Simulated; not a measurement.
Crystal: SbAs.

```
Sb As
1.0
     2.03271    1.17359    3.71659
    -2.03271    1.17359    3.71659
     0.00000   -2.34718    3.71659
Sb As
1 1
Direct
  0.77090 0.77090 0.77090
  0.22910 0.22910 0.22910
```

The cell is a database's computed one.

Base run:

```yaml
Program: an electronic-structure code
Functional: r2SCAN
Potentials_or_basis: all-electron LAPW, scalar-relativistic
Cutoff: 251 eV (chosen from the basis error)
Basis_error_allowed: 0.001 eV/atom
k_mesh: 8 × 8 × 8
Occupations: fermi-dirac, width 0.05 eV
Spin: no spin polarisation
```

Its results: pressure -0.2 GPa; largest force 0.067 eV/Å.

Q: The run is repeated on the same cell with these changes: functional from r2SCAN to PBEsol; potentials or basis from all-electron LAPW, scalar-relativistic to all-electron PAW datasets made for the crystal. What comes out?

A: Pressure -1.7 GPa; largest force 0.100 eV/Å.

The runs don't all hold the same shells in valence.

Of two timed runs behind this (inputs of 2 atoms), the shorter needed 5.4 s of wall time and the longer 52 s, on one thread of Arm Neoverse V1 or Intel Xeon 6975P-C (Granite Rapids). For example: r2SCAN band structure, 52 s. The hosts were shared with other jobs. The program was a development build.
